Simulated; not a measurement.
YbS:

```
Yb S
1.0
     0.00000    2.83850    2.83850
     2.83850    0.00000    2.83850
     2.83850    2.83850    0.00000
Yb S
1 1
Direct
  0.50000 0.50000 0.50000
  0.00000 0.00000 0.00000
```

Base run:

- Program: an electronic-structure code
- Functional: RPBE
- Potentials or basis: built-in PAW
- Cutoff: 420 eV (not typed: the program's choice for these potentials)
- k mesh: 8 × 8 × 8
- Occupations: fermi-dirac, width 0.05 eV
- Spin: collinear spin, ferromagnetic start
- Starting moments: [1.0, 0.0] μB

Its results: band gap on the k mesh none (metal or under the smearing width); pressure -0.1 GPa; net moment 0.00 μB per cell.

Task: After a change of settings the same cell gave: band gap on the k mesh none (metal or under the smearing width); pressure -0.8 GPa; net moment 0.00 μB per cell. Which change was it?
A. functional from RPBE to LDA
B. functional from RPBE to PBEsol
C. functional from RPBE to revPBE

Result: C.

Caveats: spin-orbit coupling is left out, which moves the levels of the heavy elements; without U or exact exchange the f levels are misplaced, which can close gaps and shift moments and volumes; the PAW data sets come from PBE, with cores solved anew for the run's functional, which leaves a small shift of forces and pressure; the starting moments weren't kept.

Runs at the PBE level aren't shown here.

Wall-clock times with 2 atoms in the input: revPBE band structure, 4.6 s; RPBE band structure, 4.6 s; LDA band structure, 5.5 s; PBEsol band structure, 5.6 s. They ran on 2 threads of Arm Neoverse V1 or Arm Neoverse V2. The times give a sense of scale, and aren't a controlled comparison. The hosts were shared with other jobs. The program was a development build.
